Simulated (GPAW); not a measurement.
# Ge (Fd-3m) in GPAW: notebook

One crystal, Ge, is run at these levels: PBE, optB88-vdW; tasks: equation of state, band structure.

Everything below comes from runs of GPAW 26.7.0. Logs are shortened: lines on timing, memory, paths and dates and some standing lists are left out, and cuts for length are marked. The log counts tension as positive stress, the text compression.

**Experimental background.**

“Electronic and optical properties of SixGe1-x-ySny alloys lattice-matched to Ge”, 2021, arxiv:2109.02782 reports, for a bulk crystal of Ge: band gap 0.807 eV (direct) at 300 K; band gap 0.666 eV (indirect) at 293 K.

How close the calculation comes is told below.

## 1. The structure

It takes space group Fd-3m (No. 227, cubic). The conventional cell has a = 5.658 Å, b = 5.658 Å, c = 5.658 Å, α = 90.00°, β = 90.00°, γ = 90.00°. Around Ge (site symmetry -43m) lie 4 Ge at 2.45 Å.

## 2. Equation of state, PBE

run.py

```python
from ase.eos import EquationOfState
from ase.io import Trajectory, read
from ase.units import GPa
from gpaw import GPAW

atoms = read('Ge.cif')

traj = Trajectory('eos.traj', 'w')
volumes, energies = [], []
for x in [0.94, 0.96, 0.98, 1.0, 1.02, 1.04, 1.06]:
    a = atoms.copy()
    a.set_cell(atoms.cell * x**(1 / 3), scale_atoms=True)
    calc = GPAW(mode='lcao',
                h=0.18,
                basis='szp(dzp)',
                xc='PBE',
                kpts={'size': (8, 8, 8), 'gamma': True},
                occupations={'name': 'fermi-dirac', 'width': 0.05},
                convergence={'density': 1e-05, 'energy': 1e-05},
                maxiter=150,
                txt=f'eos-{x:.2f}.txt')
    a.calc = calc
    energies.append(a.get_potential_energy(force_consistent=True))
    volumes.append(a.get_volume())
    calc.write(f'eos-{x:.2f}.gpw')
    traj.write(a)
    print(f'{x:.2f} {volumes[-1]:10.4f} A^3 {energies[-1]:14.6f} eV', flush=True)

v0, e0, B = EquationOfState(volumes, energies, eos='birchmurnaghan').fit()
print(f'V0 = {v0:.4f} A^3, E0 = {e0:.6f} eV, B0 = {B / GPa:.2f} GPa')
```

Ge.cif

```cif
data_Ge
_cell_length_a 4.00068289
_cell_length_b 4.00068289
_cell_length_c 4.00068289
_cell_angle_alpha 60.00000000
_cell_angle_beta 60.00000000
_cell_angle_gamma 60.00000000
_space_group_name_H-M_alt 'P1'
_space_group_name_Hall 'P 1'
_space_group_IT_number 1
loop_
_space_group_symop_operation_xyz
'x,y,z'
loop_
_atom_site_label
_atom_site_type_symbol
_atom_site_symmetry_multiplicity
_atom_site_Wyckoff_symbol
_atom_site_fract_x
_atom_site_fract_y
_atom_site_fract_z
_atom_site_occupancy
Ge1 Ge 1 a 0.7500000000 0.7500000000 0.7500000000 1
Ge2 Ge 1 a 0.5000000000 0.5000000000 0.5000000000 1
```

Potentials or basis: GPAW PAW data sets (gpaw-data 1.2.1), lcao:szp(dzp).

Command:

```console
$ OMP_NUM_THREADS=1 python run.py
```

Output:

```text
__  _  _
 | _ |_)|_||  |
 |__||  | ||/\| - 26.7.0

Input parameters:
  mode=LCAO(),
  basis={'default': 'szp(dzp)'},
  convergence={'density': 1e-05, 'energy': 1e-05},
  h=0.18,
  kpts=MonkhorstPack(size=(8, 8, 8), gamma=True),
  maxiter=150,
  occupations=Occupations(name='fermi-dirac', width=0.05),
  xc=XC(name='PBE')

             Ge
       Ge

Atoms  # Å, Bohr magnetons
|   | symbol |        x |        y |        z |    initial magnetic moments |
|---|--------|----------|----------|----------|-----------------------------|
| 0 |     Ge | 5.878520 | 3.393965 | 2.399896 | ( 0.0000,  0.0000,  0.0000) |
| 1 |     Ge | 3.919013 | 2.262643 | 1.599931 | ( 0.0000,  0.0000,  0.0000) |

Unit cell  # Å
| periodic |        x |        y |        z |  lengths |    angles |
|----------|----------|----------|----------|----------|-----------|
|      yes | 3.919013 | 0.000000 | 0.000000 | 3.919013 | 60.000000 |
|      yes | 1.959507 | 3.393965 | 0.000000 | 3.919013 | 60.000000 |
|      yes | 1.959507 | 1.131322 | 3.199861 | 3.919013 | 60.000000 |

Number of symmetries: 24
Symmetry operations  # r_c * U_cc + t_c -> r_c
|    | kind |            matrix            |
|----|------|------------------------------|
|  0 |  E   |  1, 0, 0,  0, 1, 0,  0, 0, 1 |
|  1 |  σ   |  1, 0, 0,  0, 0, 1,  0, 1, 0 |
|  2 |  σ   |  1, 0,-1,  0, 1,-1,  0, 0,-1 |
|  3 |  C3  |  1, 0,-1,  0, 0,-1,  0, 1,-1 |
|  4 |  C3  |  1,-1, 0,  0,-1, 1,  0,-1, 0 |
|  5 |  σ   |  1,-1, 0,  0,-1, 0,  0,-1, 1 |
|  6 |  σ   |  0, 1, 0,  1, 0, 0,  0, 0, 1 |
|  7 |  C3  |  0, 1, 0,  0, 0, 1,  1, 0, 0 |
|  8 |  C2  |  0, 1,-1,  1, 0,-1,  0, 0,-1 |
|  9 |  S4  |  0, 1,-1,  0, 0,-1,  1, 0,-1 |
| 10 |  C3  |  0, 0, 1,  1, 0, 0,  0, 1, 0 |
| 11 |  σ   |  0, 0, 1,  0, 1, 0,  1, 0, 0 |
| 12 |  S4  |  0, 0,-1,  1, 0,-1,  0, 1,-1 |
| 13 |  C3  |  0, 0,-1,  0, 1,-1,  1, 0,-1 |
| 14 |  S4  |  0,-1, 1,  1,-1, 0,  0,-1, 0 |
| 15 |  C2  |  0,-1, 1,  0,-1, 0,  1,-1, 0 |
| 16 |  C3  |  0,-1, 0,  1,-1, 0,  0,-1, 1 |
| 17 |  S4  |  0,-1, 0,  0,-1, 1,  1,-1, 0 |
| 18 |  S4  | -1, 1, 0, -1, 0, 1, -1, 0, 0 |
| 19 |  C3  | -1, 1, 0, -1, 0, 0, -1, 0, 1 |
| 20 |  C3  | -1, 0, 1, -1, 1, 0, -1, 0, 0 |
| 21 |  S4  | -1, 0, 1, -1, 0, 0, -1, 1, 0 |
| 22 |  σ   | -1, 0, 0, -1, 1, 0, -1, 0, 1 |
| 23 |  C2  | -1, 0, 0, -1, 0, 1, -1, 1, 0 |

BZ-sampling:
  Number of BZ points: 512
  Number of IBZ points: 29

  Monkhorst-Pack size: [8, 8, 8]
  Monkhorst-Pack shift: [0.0625, 0.0625, 0.0625]

K-points  # in reciprocal-cell coordinates
|     |                                coordinates |     weight |
|-----|--------------------------------------------|------------|
|   0 | (  0.00000000,   0.00000000,   0.00000000) | 0.00195312 |
|   1 | (  0.12500000,   0.12500000,   0.00000000) | 0.01171875 |
|   2 | (  0.12500000,   0.12500000,   0.12500000) | 0.01562500 |
|   3 | (  0.25000000,   0.12500000,   0.12500000) | 0.02343750 |
|   4 | (  0.25000000,   0.25000000,   0.00000000) | 0.01171875 |
|   5 | (  0.25000000,   0.25000000,   0.12500000) | 0.04687500 |
|   6 | (  0.25000000,   0.25000000,   0.25000000) | 0.01562500 |
|   7 | (  0.37500000,   0.25000000,  -0.37500000) | 0.04687500 |
|   8 | (  0.37500000,   0.25000000,   0.12500000) | 0.04687500 |
|   9 | (  0.37500000,   0.25000000,   0.25000000) | 0.04687500 |
| ... |                                            |            |
|  28 | (  0.50000000,   0.50000000,   0.50000000) | 0.00781250 |

[... 146 lines left out ...]
|   8 | (  0.37500000,   0.25000000,   0.12500000) | 0.04687500 |
|   9 | (  0.37500000,   0.25000000,   0.25000000) | 0.04687500 |
| ... |                                            |            |
|  28 | (  0.50000000,   0.50000000,   0.50000000) | 0.00781250 |

basis functions: 18
Spin-components: 1 (collinear spins)
Bands:           8
Projectors:      10
Spin-degeneracy: 2
Datatype:        <class 'complex'>

Parallelization:
  kpt:    1
  domain: 1
  band:   1

Density:
  Valence electrons: 8.0
  Components: 1
  Grid points: [16 16 16]
  Charge: 0.0  # |e|

Potential:
  Grid points: [16 16 16]

species:
  Ge:
    name:    Germanium
    Z:       32.0
    valence: 4
    core:    28
    charge:  0.0  # [|e|]
    compensation charges:
      type: gauss
      rc: 0.32  # [Å]
      lmax: 2
    cutoffs:
      filter: 1.77  # [Å]
      core: 3.42  # [Å]
    projectors
    | kind |    occ | energy [eV] | rcut [Å] |
    |------|--------|-------------|----------|
    |   4s |  2.000 |     -11.726 |    1.005 |
    |   4p |  2.000 |      -3.896 |    1.005 |
    |    s |        |      15.485 |    1.005 |
    |    p |        |      23.315 |    1.005 |
    |    d |        |       0.000 |    1.005 |

    LCAO basis set for Ge:
      Name: szp(dzp)
      File: <dir>
      Number of radial functions: 3
      Number of spherical harmonics: 9
        l=0, rc=6.6406 Bohr: 4s-sz confined orbital
        l=1, rc=8.9688 Bohr: 4p-sz confined orbital
        l=2, rc=8.9688 Bohr: d-type Gaussian polarization
      Number of RI-basis functions 0

Reference energy: -114195.275705  # eV

eigensolver:
  <gpaw.new.lcao.eigensolver.LCAOEigensolver object>
density mixing:
  MSR1-Mixer
  Pratt-step length: 0.05
  Maximum mixing coefficient: 0.75
  Old densities: 10
  SVD Regularization: 0.005
  Good broyden scale: 1.0
  Trust region scale: 1.0
  Backstep threshold: 4.0
  History deletion threshold: 6.0
  Fourier metric: weight=20.0, sigma=0.015

occupation numbers:
  Fermi-Dirac:
    width: 0.0500  # eV

FastPoissonSolver using
    Stencil: 12*3+1=37 point O(h^6) finite-difference Laplacian
    FFT axes: [np.int64(0), np.int64(1), np.int64(2)]
    FST axes: []

xc functional:
  name: PBE with 2 nearest neighbor stencil
interpolation: tri-quintic # 5. degree polynomial

convergence criteria:
- Maximum integral of absolute [dens]ity change: 1e-05 electrons / valence electron
- Maximum [total energy] change in last 3 cyles: 1e-05 eV / valence electron
- Maximum integral of absolute [eigenst]ate change: 4e-08 eV^2 / valence electron
maximum number of iterations: 150

SCF iterations
|iter     | |      energy | eigst |  dens |
|---------|-|-------------|-------|-------|
|iter:   1| |   -8.184035 |      c|       |
|iter:   2| |   -8.183434 |      c| -1.05 |
|iter:   3| |   -8.176963 |      c| -1.08 |
|iter:   4| |   -8.176307 |      c| -1.59 |
|iter:   5| |   -8.176300 |      c| -3.17 |
|iter:   6| |   -8.176299c|      c| -3.69 |
|iter:   7| |   -8.176299c|      c| -6.08c|

Converged in 7 steps
Energy contributions relative to reference atoms: (reference = -114195.275705)

Energy contributions:
  Kinetic:          25.160884
  Coulomb:         -21.690117
  Zero:             -0.029275
  External:          0.000000
  Xc:              -11.617763
  Entropy:          -0.000056
  Spinorbit:         0.000000
  ----------------------------
  Free energy:      -8.176327
  Extrapolated:     -8.176299

dipole moment: (5.521596, 3.187895, 2.254182)  # |e|*Ang

Fermi level: 6.615
Eigenvalues  # (at kpt = [0.000, 0.000, 0.000])
| band index |      eig [eV] | occ [0-2] |
|------------|---------------|-----------|
|          0 |        -6.869 |     2.000 |
|          1 |         6.371 |     1.985 |
|          2 |         6.372 |     1.985 |
|          3 |         6.372 |     1.985 |
|          4 |         7.018 |     0.001 |
|          5 |         9.229 |     0.000 |
|          6 |         9.229 |     0.000 |
|          7 |         9.229 |     0.000 |

Gap: 0.508 eV
Transition (v -> c):
  (s=0, k=0, n=3, [0.00, 0.00, 0.00]) -> (s=0, k=28, n=4, [0.50, 0.50, 0.50])
Direct/indirect transitions are different
Direct gap: 0.646 eV
Transition at: (s=0, k=0, n=3, [0.00, 0.00, 0.00])
# Writing to eos-0.94.gpw (mode='')
```

stdout:

```text
0.94    42.5613 A^3      -8.176327 eV
0.96    43.4669 A^3      -8.235402 eV
0.98    44.3725 A^3      -8.336957 eV
1.00    45.2780 A^3      -8.377005 eV
1.02    46.1836 A^3      -8.408023 eV
1.04    47.0891 A^3      -8.430681 eV
1.06    47.9947 A^3      -8.445759 eV
<dir> UserWarning: The minimum volume of your fit is not in your volumes.  You may not have a minimum in your dataset!
  warnings.warn(
V0 = 48.0197 A^3, E0 = -8.442732 eV, B0 = 137.28 GPa
```

eos-0.96.txt:

```text
SCF iterations
|iter     | |      energy | eigst |  dens |
|---------|-|-------------|-------|-------|
|iter:   1| |   -8.245362 |      c|       |
|iter:   2| |   -8.244547 |      c| -1.05 |
|iter:   3| |   -8.236175 |      c| -1.07 |
|iter:   4| |   -8.235355 |      c| -1.59 |
|iter:   5| |   -8.235347 |      c| -3.14 |
|iter:   6| |   -8.235346c|      c| -3.66 |
|iter:   7| |   -8.235346c|      c| -6.11c|

Converged in 7 steps
Energy contributions relative to reference atoms: (reference = -114195.275705)

Energy contributions:
  Kinetic:          21.881788
  Coulomb:         -18.937199
  Zero:             -0.039038
  External:          0.000000
  Xc:              -11.140841
  Entropy:          -0.000112
  Spinorbit:         0.000000
  ----------------------------
  Free energy:      -8.235402
  Extrapolated:     -8.235346

dipole moment: (5.503186, 3.177266, 2.246666)  # |e|*Ang

Fermi level: 6.332
Eigenvalues  # (at kpt = [0.000, 0.000, 0.000])
| band index |      eig [eV] | occ [0-2] |
|------------|---------------|-----------|
|          0 |        -6.940 |     2.000 |
|          1 |         6.129 |     1.966 |
|          2 |         6.130 |     1.965 |
|          3 |         6.130 |     1.965 |
|          4 |         6.567 |     0.018 |
|          5 |         8.976 |     0.000 |
|          6 |         8.977 |     0.000 |
|          7 |         8.977 |     0.000 |

Gap: 0.434 eV
Transition (v -> c):
  (s=0, k=0, n=3, [0.00, 0.00, 0.00]) -> (s=0, k=28, n=4, [0.50, 0.50, 0.50])
Direct/indirect transitions are different
Direct gap: 0.437 eV
Transition at: (s=0, k=0, n=3, [0.00, 0.00, 0.00])
# Writing to eos-0.96.gpw (mode='')
```

Wall time 2.3 min (1 thread of Arm Neoverse V2, shared host); peak memory 0.18 GiB.

The run converged, but some of its settings lie outside the range that counts as converged, so its numbers aren't taken as properties of the crystal.

Results:

- Equilibrium volume: 24.01 Å³/atom (rough: see the caveat)
- Bulk modulus: 137 GPa (rough)

Caveat: the energies scatter about the fit; the fit is doubtful: noisy points or a state that changes with volume; the real-space grid adds noise to forces; the minimum lies near or beyond the end of the volumes run; the basis of atomic orbitals isn't converged, which shifts pressures, moduli and gaps.

## 3. Band structure, optB88-vdW, spin-orbit coupling, no magnetisation

run.py

```python
import numpy as np
from ase.dft.bandgap import bandgap
from ase.io import read, write
from gpaw import GPAW, PW
from gpaw.spinorbit import soc_eigenstates

atoms = read('Ge.cif')

calc = GPAW(mode=PW(600),
            xc={'name': 'optB88-vdW', 'backend': 'libvdwxc'},
            kpts={'size': (8, 8, 8), 'gamma': True},
            occupations={'name': 'fermi-dirac', 'width': 0.05},
            nbands=11,
            convergence={'density': 1e-05, 'energy': 1e-05},
            maxiter=150,
            legacy_gpaw=True,
            txt='gpaw.txt')
atoms.calc = calc
energy = atoms.get_potential_energy()
forces = atoms.get_forces()
calc.write('gs.gpw')
write('result.traj', atoms)
print(f'Energy: {energy:.6f} eV')
print('Forces (eV/A):')
print(forces.round(4))
print('Fermi level:', round(calc.get_fermi_level(), 4), 'eV')
print(f'Gap: {bandgap(calc)[0]:.4f} eV, direct: {bandgap(calc, direct=True)[0]:.4f} eV')

path = atoms.cell.bandpath('GXWKGLUWLK,UX', npoints=80, eps=1e-4)
bs_calc = calc.fixed_density(kpts=path, symmetry='off', nbands=21,
                             convergence={'bands': 'CBM+6.0', 'eigenstates': 1e-6}, txt='bands.txt')
bs = bs_calc.band_structure()
bs.write('bs.json')
print(f'Gap on the path: {bandgap(bs_calc)[0]:.4f} eV')

soc = soc_eigenstates(bs_calc, theta=90, phi=0)
np.savetxt('soc_bands.dat', soc.eigenvalues(), fmt='%.4f')
mesh = soc_eigenstates('gs.gpw', theta=90, phi=0)
np.savetxt('soc_mesh.dat', mesh.eigenvalues(), fmt='%.4f')
print('Fermi level with spin-orbit coupling:', round(mesh.fermi_level, 4), 'eV')
```

Ge.cif is that of step 2.

Potentials or basis: GPAW PAW data sets (gpaw-data 1.2.1), pw.

Command:

```console
$ OMP_NUM_THREADS=1 python run.py
```

Wall time 26 s (1 thread of Arm Neoverse V2, shared host); peak memory 0.28 GiB.

Results (log left out):

- Free energy: -52.4344 eV
- Band gap along the path: none (metal or under the smearing width)

Levels at the corners of the path, in eV from the Fermi level:
```tsv
point	band 5	band 6	band 7	band 8	band 9	band 10	band 11	band 12
Γ	-0.10	-0.10	0.05	0.05	0.05	0.05	2.34	2.34
X	-3.12	-3.12	-3.12	-3.12	0.70	0.70	0.70	0.70
W	-3.99	-3.99	-3.91	-3.91	4.17	4.17	4.32	4.32
K	-4.38	-4.38	-2.68	-2.68	1.10	1.10	4.03	4.03
Γ	-0.10	-0.10	0.05	0.05	0.05	0.05	2.34	2.34
L	-1.56	-1.56	-1.36	-1.36	0.10	0.10	3.64	3.64
U	-4.38	-4.38	-2.68	-2.68	1.10	1.10	4.03	4.03
W	-3.99	-3.99	-3.91	-3.91	4.17	4.17	4.32	4.32
L	-1.56	-1.56	-1.36	-1.36	0.10	0.10	3.64	3.64
K	-4.38	-4.38	-2.68	-2.68	1.10	1.10	4.03	4.03
U	-4.38	-4.38	-2.68	-2.68	1.10	1.10	4.03	4.03
X	-3.12	-3.12	-3.12	-3.12	0.70	0.70	0.70	0.70
```

Caveat: spin-orbit coupling was added after a scalar SCF, so levels and gaps hold it while energy, forces, pressure and moments don't; this program's spin-orbit splittings come out too wide for heavy elements; the PAW data sets were made with another functional, which shifts forces and pressure a little; this crystal is a semiconductor, whose small gap the functional closes, so the metal is an error of the method.

## 4. Band structure, PBE

run.py

```python
from ase.dft.bandgap import bandgap
from ase.io import write
from ase.spacegroup import crystal
from gpaw import GPAW

# Ge 8a
atoms = crystal(['Ge'],
                basis=[[0.25, 0.25, 0.25]],
                spacegroup=227, setting=1,  # Fd-3m
                cellpar=[5.65782, 5.65782, 5.65782, 90.0, 90.0, 90.0],
                primitive_cell=True)

calc = GPAW(mode='fd',
            h=0.16,
            xc='PBE',
            kpts={'size': (8, 8, 8), 'gamma': True},
            occupations={'name': 'fermi-dirac', 'width': 0.05},
            nbands=11,
            convergence={'density': 1e-05, 'energy': 1e-05},
            maxiter=150,
            txt='gpaw.txt')
atoms.calc = calc
energy = atoms.get_potential_energy()
forces = atoms.get_forces()
calc.write('gs.gpw')
write('result.traj', atoms)
print(f'Energy: {energy:.6f} eV')
print('Forces (eV/A):')
print(forces.round(4))
print('Fermi level:', round(calc.get_fermi_level(), 4), 'eV')
print(f'Gap: {bandgap(calc)[0]:.4f} eV, direct: {bandgap(calc, direct=True)[0]:.4f} eV')

path = atoms.cell.bandpath('GXWKGLUWLK,UX', npoints=100, eps=1e-4)
bs_calc = calc.fixed_density(kpts=path, symmetry='off', nbands=21,
                             convergence={'bands': 'CBM+6.0', 'eigenstates': 1e-6}, txt='bands.txt')
bs = bs_calc.band_structure()
bs.write('bs.json')
print(f'Gap on the path: {bandgap(bs_calc)[0]:.4f} eV')
```

Potentials or basis: GPAW PAW data sets (gpaw-data 1.2.1), fd.

Command:

```console
$ OMP_NUM_THREADS=1 python run.py
```

It took 95 s on 1 thread of Arm Neoverse V2, shared host; peak memory 0.58 GiB.

The run converged. Its results:

```
Free energy             : -8.9917 eV
Band gap on the k mesh  : 0.09 eV, direct
Band gap along the path : 0.09 eV, direct
```

Levels at the corners of the path, in eV from the valence-band top:
```csv
point,band 2,band 3,band 4,band 5,band 6,band 7
Γ,0.00,0.00,0.00,0.09,2.56,2.56
X,-8.88,-3.07,-3.07,0.74,0.74,9.54
W,-8.79,-3.91,-3.91,4.35,4.35,4.72
K,-8.29,-4.34,-2.63,1.16,4.10,7.24
Γ,0.00,0.00,0.00,0.09,2.56,2.56
L,-7.59,-1.40,-1.40,0.20,3.75,3.75
U,-8.29,-4.34,-2.63,1.16,4.10,7.24
W,-8.79,-3.91,-3.91,4.35,4.35,4.72
L,-7.59,-1.40,-1.40,0.20,3.75,3.75
K,-8.29,-4.34,-2.63,1.16,4.10,7.24
U,-8.29,-4.34,-2.63,1.16,4.10,7.24
X,-8.88,-3.07,-3.07,0.74,0.74,9.54
```

Caveat: the real-space grid adds noise to forces.

## 5. How close it comes

Step 3. Measured gap of Ge: 0.807 eV (direct; 300 K; “Electronic and optical properties of SixGe1-x-ySny alloys lattice-matched to Ge”, 2021, arxiv:2109.02782). This calculation gives 0.00 eV (-0.81 eV). 3 values of this kind are on record (0.666 to 0.807 eV); this one was drawn at random among those near their median. The value is that of optB88-vdW, without temperature or zero-point motion.

Step 4. Measured gap of Ge: 0.666 eV (indirect; 293 K; “Electronic and optical properties of SixGe1-x-ySny alloys lattice-matched to Ge”, 2021, arxiv:2109.02782). This calculation gives 0.09 eV (-0.58 eV). 3 values of this kind are on record (0.666 to 0.807 eV); this one was drawn at random among those near their median. Spin-orbit coupling on Ge is left out. The value is that of PBE, without temperature or zero-point motion. Semilocal functionals fall short of measured gaps as a rule.
